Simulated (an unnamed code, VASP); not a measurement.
**ZrO2: VASP beside the unnamed code**

```
CELL_PARAMETERS angstrom
5.28340 0.00000 0.00000
0.00000 5.07467 0.00000
0.00000 0.00000 5.10111
ATOMIC_POSITIONS crystal
Zr 0.03027 0.75000 0.78533
Zr 0.53027 0.25000 0.78533
Zr 0.96973 0.25000 0.28533
Zr 0.46973 0.75000 0.28533
O 0.18242 0.51533 0.48270
O 0.31758 0.98467 0.58797
O 0.81758 0.01533 0.58797
O 0.68242 0.48467 0.48270
O 0.18242 0.98467 0.08797
O 0.81758 0.48467 0.98270
O 0.68242 0.01533 0.08797
O 0.31758 0.51533 0.98270
```

Change from the starting cell: polar distortion scaled by 0.00.

Alike in both runs: task single point; functional PBEsol; k mesh 4 × 6 × 6; no spin polarisation.

|  | VASP | unnamed code |
| --- | --- | --- |
| version | VASP 6.6.1 | unnamed code |
| potentials or method | VASP PAW PBE potentials, release 64 (Zr_sv, O) | scalar-relativistic, plane waves, PAW |
| plane-wave cutoff (eV) | 520 | 420 |
| occupations | gaussian, width 0.01 eV | fixed |
| valence electrons in the cell | 96 | 96 |

The unnamed code gave:

* gap on the k mesh at the Fermi level (eV): 4.21
* least direct gap on the mesh (eV): 4.28
* pressure (GPa): 4.6
* largest component of the traceless stress (GPa): 3.71
* rms of the force components (eV/Å): 0.305

Which values does VASP return?

gap on the k mesh at the Fermi level (eV): 4.20; least direct gap on the mesh (eV): 4.27; pressure (GPa): 5.2; largest component of the traceless stress (GPa): 3.62; rms of the force components (eV/Å): 0.310.

Atom by atom the forces differ by 0.015 eV/Å (rms over components). The unnamed code warned: «pseudo_functional_mismatch».

Caveats: the PAW data sets were made with another functional, which shifts forces and pressure a little (VASP). A k mesh can miss the band edges.

Run times:

- unnamed code: 5.3 s of wall time on 8 threads of an Intel Xeon 6975P-C (Granite Rapids), started by `dft run input.yaml --threads 8 --pin off --max-ram 22528MiB --backend cpu --events-out ev --progress --plain --runs-dir out`.

Each run was timed once on a host shared with other jobs, which can slow it. A run may also have computed things that aren't shown. The unnamed code was a development build.
